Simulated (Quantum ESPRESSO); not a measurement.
Set up this calculation in Quantum ESPRESSO 7.5, as the native input.

```yaml
Task: single point
Functional: PBE
Potentials_or_basis: SG15 PBE 1.2
Cutoff: 952 eV
Density_cutoff: 3810 eV
k_mesh: 4 × 4 × 2
Occupations: fermi-dirac, width 0.05 eV
Spin: no spin polarisation
Mixing_beta: 0.5
Most_SCF_iterations: 120
SCF_threshold: 8e-10 Ry
```

Crystal: InP.

```
CELL_PARAMETERS angstrom
4.16811 0.00000 0.00000
-2.08406 3.60969 0.00000
0.00000 0.00000 6.83999
ATOMIC_POSITIONS crystal
In 0.33333 0.66667 0.00020
In 0.66667 0.33333 0.50020
P 0.33333 0.66667 0.37480
P 0.66667 0.33333 0.87480
```

Measurements of this composition are mostly on another form, of space group No. 216.

The input as run:

pw.in

```
&CONTROL
  calculation = 'scf'
  prefix = 'pwscf'
  outdir = './tmp'
  pseudo_dir = './pseudo'
  tprnfor = .true.
  tstress = .true.
  disk_io = 'nowf'
/
&SYSTEM
  ibrav = 0
  nat = 4
  ntyp = 2
  ecutwfc = 70
  nbnd = 26
  occupations = 'smearing'
  smearing = 'fd'
  degauss = 0.00367493
/
&ELECTRONS
  conv_thr = 8d-10
  electron_maxstep = 120
  mixing_beta = 0.5
/
ATOMIC_SPECIES
In   114.8180 In_ONCV_PBE-1.2.upf
P     30.9738 P_ONCV_PBE-1.2.upf
CELL_PARAMETERS angstrom
   4.1681106533    0.0000000000    0.0000000000
  -2.0840553266    3.6096897115    0.0000000000
   0.0000000000    0.0000000000    6.8399900700
ATOMIC_POSITIONS crystal
In     0.3333333333    0.6666666667    0.0001962500
In     0.6666666667    0.3333333333    0.5001962500
P      0.3333333333    0.6666666667    0.3748047500
P      0.6666666667    0.3333333333    0.8748047500
K_POINTS automatic
4 4 2 0 0 0
```

Potentials or basis: SG15 PBE 1.2.

Launch:

```bash
$ OMP_NUM_THREADS=1 mpirun -n 2 pw.x -nk 2 -in pw.in > pw.out
```

It gave:

```json
{"Pressure": "1.9 GPa", "Largest force": "0.023 eV/Å", "Band gap on the k mesh": "0.65 eV, direct"}
```

Caveat: the k mesh is coarse (spacing up to 0.46 Å⁻¹), so the values aren't converged; spin-orbit coupling is left out, which moves the levels of the heavy elements.

It took 18 s on 2 MPI ranks on Arm Neoverse V1 (shared host), peak memory 0.2 GiB a rank.
